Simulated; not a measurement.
# Sn2Ir: the effect of functional

Crystal: Sn2Ir.

```
CELL_PARAMETERS angstrom
0.00000 3.16900 3.16900
3.16900 0.00000 3.16900
3.16900 3.16900 0.00000
ATOMIC_POSITIONS crystal
Ir 0.00000 0.00000 0.00000
Sn 0.75000 0.75000 0.75000
Sn 0.25000 0.25000 0.25000
```

Alike in all runs:

```yaml
Program: an electronic-structure code
Task: band structure
Potentials_or_basis: built-in PAW
k_mesh: 4 × 4 × 4
Occupations: fermi-dirac, width 0.05 eV
Spin: no spin polarisation
```

```csv
functional,cutoff,pressure (GPa)
LDA,420 eV (not typed: the program's choice for these potentials),-3.0
PBEsol,420 eV (not typed: the program's choice for these potentials),-0.7
r2SCAN,500 eV (not typed: the program's choice for these potentials),?
```

What does the run with functional r2SCAN give?

Pressure 0.5 GPa.

Caveats: all runs use coarse meshes; the PAW data sets come from PBE, with cores solved anew for the run's functional, which leaves a small shift of forces and pressure.

Runs at the PBE level aren't shown here.

Wall times with 3 atoms in the input: PBEsol band structure, 4.2 s; LDA band structure, 5.9 s; r2SCAN band structure, 8.5 s. They ran on 2 threads of Arm Neoverse V1. The times give a sense of scale, and aren't a controlled comparison. The hosts were shared, and the program was a development build.
